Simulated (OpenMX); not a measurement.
This OpenMX 3.8.5 run on GaP needs a look.

GaP.dat

```
System.CurrrentDirectory             ./
System.Name                          GaP
DATA.PATH                            ./DFT_DATA13
level.of.stdout                      1
level.of.fileout                     0
Species.Number                       2
<Definition.of.Atomic.Species
  Ga  Ga7.0-s3p2d2           Ga_PBE13
  P   P7.0-s2p2d1f1          P_PBE13
Definition.of.Atomic.Species>

Atoms.Number                         2
Atoms.SpeciesAndCoordinates.Unit     AU
<Atoms.SpeciesAndCoordinates
    1  Ga    0.0000000000    0.0000000000    0.0000000000   6.575  6.425   137.71 -163.90  137.71 -163.90  0  off
    2  P     7.8235115094    7.6879727928    7.8235398553   2.500  2.500     0.00    0.00    0.00    0.00  0  off
Atoms.SpeciesAndCoordinates>

Atoms.UnitVectors.Unit               AU
<Atoms.UnitVectors
     0.0538968788    5.1276660145    5.1594455387
     5.2180251589   -0.0032106447    5.2165530622
     5.1594266415    5.1261750206    0.0553878727
Atoms.UnitVectors>

scf.XcType                           GGA-PBE
scf.SpinPolarization                 nc
scf.SpinOrbit.Coupling               on
scf.ElectronicTemperature            580.226
scf.energycutoff                     500.0
scf.maxIter                          100
scf.EigenvalueSolver                 band
scf.Kgrid                            6 6 6
scf.Mixing.Type                      rmm-diisk
scf.Init.Mixing.Weight               0.05
scf.Min.Mixing.Weight                0.001
scf.Max.Mixing.Weight                0.3
scf.Mixing.History                   25
scf.Mixing.StartPulay                8
scf.criterion                        1.0e-7
scf.dftD                             on
version.dftD                         3
DFTD3.damp                           zero
DFTD.IntDirection                    1 1 1
MD.Type                              nomd
Dos.fileout                          on
Dos.Erange                           -15.0 15.0
Dos.Kgrid                            8 8 8
scf.system.charge                    4.0
```

The input dos.in:

```
1
1
```

The input pdos.in:

```
1
2
1 2
```

Potentials or basis: OpenMX 2013 PBE set, Ga7.0-s3p2d2, P7.0-s2p2d1f1, grid cutoff 500 Ry.

The run is started by

```bash
$ openmx GaP.dat -nt 1 > GaP.std
$ DosMain GaP.Dos.val GaP.Dos.vec < dos.in
$ DosMain GaP.Dos.val GaP.Dos.vec < pdos.in
```

GaP.out:

```text
Required cutoff energy (Ryd) for 3D-grids = 500.0000
      Used cutoff energy (Ryd) for 3D-grids = 499.3398, 484.8795, 499.7272
  Num. of grids of a-, b-, and c-axes = 42, 42, 42

  Num.Grid1.    42
  Num.Grid2.    42
  Num.Grid3.    42

  Cell_Volume =    273.177881659769 (Bohr^3)
  GridVol     =      0.003687208207 (Bohr^3)
  Cell vectors (bohr) of the grid cell (gtv)
    gtv_a =  0.001283259019,  0.122087286060,  0.122843941398
    gtv_b =  0.124238694260, -0.000076443921,  0.124203644338
    gtv_c =  0.122843491464,  0.122051786205,  0.001318758874
    |gtv_a| =  0.173198112314
    |gtv_b| =  0.175675280737
    |gtv_c| =  0.173173037843

***********************************************************

[... 311 lines left out ...]
  pz          1    0.000000017           90.0000  166.0036
   sum over m      0.000000039           61.3043  166.0036
  d3z^2-r^2   0    0.000000014           90.0000  -10.3895
  dx^2-y^2    0    0.000000010          165.5876  -40.6167
  dxy         0    0.000000010          156.5705  -17.0228
  dxz         0    0.000000006          111.0497  -46.2914
  dyz         0    0.000000016           97.9540   -4.4050
   sum over m      0.000000047          119.9505  -15.2081
  f5z^2-3r^2  0    0.000000007           90.0000   -9.5763
  f5xz^2-xr^2 0    0.000000021          113.1667   -4.1148
  f5yz^2-yr^2 0    0.000000014          126.5763  -41.6315
  fzx^2-zy^2  0    0.000000029          152.9441  -20.2305
  fxyz        0    0.000000047          122.6633  -20.4859
  fx^3-3*xy^2 0    0.000000019          102.2382  -13.3658
  f3yx^2-y^3  0    0.000000013          107.8093  -31.4603
   sum over m      0.000000141          122.4193  -19.1852

***********************************************************
       xyz-coordinates (Ang) and forces (Hartree/Bohr)
***********************************************************

<coordinates.forces
  2
    1    Ga     0.00000   0.00000   0.00000   0.000514425037 -0.008361160485  0.000668208055
    2     P     4.14002   4.06830   4.14004  -0.000379965273  0.008135926345 -0.000607719661
coordinates.forces>

***********************************************************
       Fractional coordinates of the final structure
***********************************************************

     1     Ga     0.00000000000000   0.00000000000000   0.00000000000000
     2      P     0.75000000000980   0.75000000000958   0.74999999999021
```

What happened, and what is wrong with the input?

The calculation finished and met its thresholds. The input holds a flaw that was put in on purpose: cell charge far too large (scf.system.charge = 4). The program doesn't stop on it, so the numbers can't be trusted though the run ends normally.

Timing: the OpenMX run behind this (2 atoms in its input) needed 4.4 min on one thread of Intel Xeon Platinum 8488C (Sapphire Rapids). The host was shared with other jobs.
